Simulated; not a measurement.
Ni:

```
Ni
1.0
     2.44802    0.00000    0.00000
    -1.22401    2.12005    0.00000
     0.00000    0.00000    4.07281
Ni
2
Direct
  0.66667 0.33333 0.75000
  0.33333 0.66667 0.25000
```

This isn't the form of Ni at room conditions, which is fcc.

Below is the output of the program for this cell. Logs are shortened: lines on timing, memory, paths and dates and some standing lists are left out, and cuts for length are marked.

```text
Warning: RAYON_NUM_THREADS=2 ignored (pool sized by the plan → 2); use --threads N
Engine: dft, aarch64-unknown-linux-gnu
Pseudopotentials: kind: paw
Pseudopotential: Ni, paw, valence charge 18, recommended cutoff 420 eV (normal), Ni.paw
Functional definition: PBE
  parameter kappa = 0.804
  parameter beta = 0.06672455060314922
  exchange = pbe_x(kappa = kappa, mu = beta*pi^2/3)
  correlation = pbe_c(beta = beta)
Crystal: 2 atoms, lattice volume = 21.138 Å³
Basis set: ecut = 420 eV, 391 PW (Γ), exchange–correlation on 36×36×60 points (8 copies of the dense FFT grid, shifted against one another)
Bands: 22, of which v1, the nominal top of the filled ones, is band 18 counted from 1 (17 counted from 0)
Symmetry: 24 space group operations
Space group: P63/mmc (ITA 194), of the structure as read, at distance tolerance 2.8e-5 Å
k-points: 76 of 1008
Non-local potential: Ni, projectors of the file, l = 0: 3, l = 1: 2, l = 2: 3, l = 3: 1
PAW form: soft (Blöchl's): semilocal exchange-correlation on the pseudo side does not see the compensation charge
PAW one-centre angular grid: Ni, 590 points (default); XC on 64 Gauss nodes
Initial density: superposition of atomic densities (neutral atoms: chi_scale 0, normalization atom), corrected by the library's trained network
Initial wavefunctions: pseudopotential atomic-orbital guess
Functional: x = pbe(κ = 0.804, μ = 0.2195149727645171), c = pbe(β = 0.06672455060314922)
SCF iter   1: F=—  HF=-11679.289325 eV  |F-HF|=—  |Δ(HF+E_count)|=         —  Δρ=7.44e-3  dr2=2.08e-3  ethr=1.77e-3  ⟨swp⟩=5.2  Hψ=6268  notcnv=0
preconditioner: auto → none  [metal: Δε(μ)=0.006 eV  Ē_g=8.637 eV  σ=0.050 eV  W_gap=0.03  n_scr=8 (ndim 8)  ℏωp=36.1 eV  f_vac=0.000  D(μ)=8.08/eV (n_scr^D=208)  sad-step TF]
SCF iter   2: F=—  HF=-11679.289250 eV  |F-HF|=—  |Δ(HF+E_count)|=   7.47e-5  Δρ=2.05e-3  dr2=2.00e-4  ethr=5.79e-6  ⟨swp⟩=2.1  Hψ=3423  notcnv=0
SCF iter   3: F=—  HF=-11679.289364 eV  |F-HF|=—  |Δ(HF+E_count)|=   1.14e-4  Δρ=8.05e-4  dr2=2.60e-5  ethr=5.55e-7  ⟨swp⟩=2.1  Hψ=2388  notcnv=0
SCF iter   4: F=—  HF=-11679.289385 eV  |F-HF|=—  |Δ(HF+E_count)|=   2.08e-5  Δρ=1.35e-4  dr2=1.20e-6  ethr=7.23e-8  ⟨swp⟩=2.3  Hψ=2262  notcnv=0
iter 5 did not close the SCF: its close was put off for the readings that it lacked (scf_convergence_deferred on its scf_iter line)
SCF iter   5: F=-11679.289386 eV  HF=-11679.289386 eV  |F-HF|=3.15e-8  |Δ(HF+E_count)|=   7.64e-7  Δρ=3.97e-5  dr2=6.20e-8  ethr=3.33e-9  ⟨swp⟩=2.0  Hψ=2570  notcnv=0
SCF iter   6: F=-11679.289386 eV  HF=-11679.289386 eV  |F-HF|=3.22e-10  |Δ(HF+E_count)|=   4.76e-8  Δρ=2.71e-6  dr2=3.72e-10  ethr=1.72e-10  ⟨swp⟩=2.9  Hψ=6650  notcnv=0
SCF 1 converged in 6 iterations: F = -11679.289386 eV  dr2 = 3.72e-10
  greatest PAW one-centre occupation: 1.000 electrons in one spin orbital (limit 2), on the Ni atom at site 1 (counted from 0), in its partial waves of l = 1
SCF converged after 6 iterations
Free energy (F): -11679.289386 eV
Harris-Foulkes:  -11679.289386 eV  (|F-HF|=3.22e-10)
Internal energy: -11679.225742 eV  (E = F + TS)
E sigma→0 (E₀):  -11679.257564 eV
Entropy (-TS):   -0.063644 eV (-31.822 meV/atom)
Fermi energy:    18.673133 eV
--- Per-component energies (eV) ---
  E_band       = -545.058853
  E_kinetic    = 565.913411
  E_local      = -6781.756655  (includes V_loc(G=0)·N_el)
  E_nonlocal   = 1271.408915
  E_hartree    = 2834.614157
  E_xc         = -170.146602
  E_vxc        = -219.446108  (∫ρ·V_xc dr)
  E_paw        = -3259.386232  (= ΣΔE_a)
  E_vpaw       = -1050.409043  (= ΣTr[D̂ρ^β])
  E_aug_tail   = 0.001023  (compensation charges beyond the density's cutoff)
  E_ewald      = -6139.873759
  E_smearing   = -0.063644  (= −TS)
  E_closure    = -0.000000  (closes the sum)
  Σ components = -11679.289386   (vs F -11679.289386, Δ=0.00e0)
--- Forces (eV/Å), atoms counted from 1 ---
  atom   1  Ni     0.00000000    -0.00000000     0.00000000
  atom   2  Ni     0.00000000     0.00000000     0.00000000
  max |Σ_I F_I| component: 0.00e0 eV/Å
--- Stress (GPa, compression-positive) ---
        6.572601      -0.000000       0.000000
        0.000000       6.572601       0.000000
        0.000000       0.000000       4.925599
  P = ⅓ Tr σ = 6.0236 GPa (60.236 kbar)
--- Band table (eV; the first three rows and the last of 76) ---
  k-point 0: bands = ["-84.4064", "-84.3706", "-44.8624", "-44.7086", "-44.7086", "-44.6767", "-44.6767", "-44.6271", "9.5068", "13.9923", "16.6501", "16.7823", "16.7823", "17.0589", "17.0589", "17.5737", "17.5737", "18.1892", "18.5375", "18.5375", "24.6292", "41.6479"]
  k-point 1: bands = ["-84.4046", "-84.3724", "-44.8509", "-44.7070", "-44.7070", "-44.6783", "-44.6783", "-44.6389", "9.7055", "13.8587", "16.6015", "16.7511", "16.7511", "17.0159", "17.0159", "17.5756", "17.6682", "17.6682", "18.5216", "18.5216", "25.7418", "41.4176"]
  k-point 2: bands = ["-84.3997", "-84.3774", "-44.8185", "-44.7026", "-44.7026", "-44.6827", "-44.6827", "-44.6719", "10.2871", "13.3185", "16.4759", "16.6842", "16.7113", "16.7113", "16.9115", "16.9115", "17.8844", "17.8844", "18.4590", "18.4590", "28.2547", "38.3844"]
  k-point 75: bands = ["-84.3569", "-84.3569", "-44.8613", "-44.8613", "-44.8406", "-44.8260", "-44.6878", "-44.6878", "15.5011", "15.5200", "15.5200", "15.5923", "16.2736", "16.2736", "17.3525", "17.5710", "18.5744", "18.5744", "24.5623", "24.5623", "25.5497", "26.8403"]
```

**Question.** Write the input and the command behind it.

**Answer.** Single point with PBE, no spin polarisation. The files as run (others can give the same):

input.yaml
```yaml
crystal:
  lattice:
    - [2.4480228978, 0.0, 0.0]
    - [-1.2240114489, 2.1200500186, 0.0]
    - [0.0, 0.0, 4.07280757]
  atoms:
    - { symbol: Ni, position: [0.6666666667, 0.3333333333, 0.75] }
    - { symbol: Ni, position: [0.3333333333, 0.6666666667, 0.25] }
hamiltonian:
  xc: pbe
  pseudopotentials: { kind: paw }
kpoints:
  mp_grid: { grid: [12, 12, 7] }
scf:
  occupations: { method: fermi_dirac, width: 0.05 }
output:
  forces: true
  stress: true
  eigenvalues: true
```

Potentials or basis: built-in PAW.
Command:
```bash
$ dft run input.yaml --threads 2 --pin off --max-ram 5632MiB --backend cpu --events-out ev --progress --plain --runs-dir out
```

Caveat: the run has no spin polarisation.

Time and hardware: the PBE single point behind this (2 atoms in its input) took 1.1 s (wall time) on 2 threads of Arm Neoverse V1, with a peak memory of 0.3 GiB. The host was shared with other jobs. The program was a development build.
